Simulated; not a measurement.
Runs of the program on CaMn2As2. It takes space group P-3m1 (No. 164, trigonal). Conventional cell: a = 4.000 Å, b = 4.000 Å, c = 6.996 Å, α = 90.00°, β = 90.00°, γ = 120.00°. Around As (site symmetry 3m) lie 4 Mn at 2.41 to 2.44 Å. Around Mn (site symmetry 3m) lie 4 As at 2.41 to 2.44 Å. Around Ca (site symmetry -3m) lie 6 As at 2.99 Å. The cell is a database's computed one.

```csv
cell,target pressure (GPa),gap on the mesh (eV),pressure (GPa),moment (μB)
relaxed to 5 GPa,5,none,5.0,(a)
relaxed,0,none,0.0,(b)
relaxed to 2 GPa,2,none,2.0,4.25
relaxed to 20 GPa,20,none,20.0,3.50
relaxed to 10 GPa,10,none,10.0,3.77
relaxed to 30 GPa,30,none,30.0,3.34
```

Alike in all rows: task relaxation of cell and atoms; level PBEsol; potentials or basis built-in PAW; spin collinear, ferromagnetic start; k mesh 8 × 8 × 4; cutoff (eV) 420; smearing fermi-dirac 0.05 eV.

Task: Estimate the missing entries.

Result: (a) 4.06; (b) 4.39.

Caveats: the plane-wave basis is chosen anew once the cell has moved, so the energies of steps on either side of that aren't comparable; only a ferromagnetic start was run, and an antiferromagnetic order may lie lower in energy; the PAW data sets come from PBE, with cores solved anew for the run's functional, which leaves a small shift of forces and pressure.

A k mesh can miss the band edges, and the runs leave out spin-orbit coupling on As.

A gap of «none» marks a metal or a gap under the smearing width.

Time and hardware: 6 timed runs behind this (PBEsol cell relaxation; inputs of 5 atoms) took 1.9 to 2.3 min of wall time each (median 2.1 min), on one thread of Intel Xeon at 2.3 GHz. Launch command: `dft run input.yaml --threads 1 --pin off --max-ram 3584MiB --backend cpu --events-out ev --progress --plain --runs-dir out`. The hosts were shared, and the program was a development build.
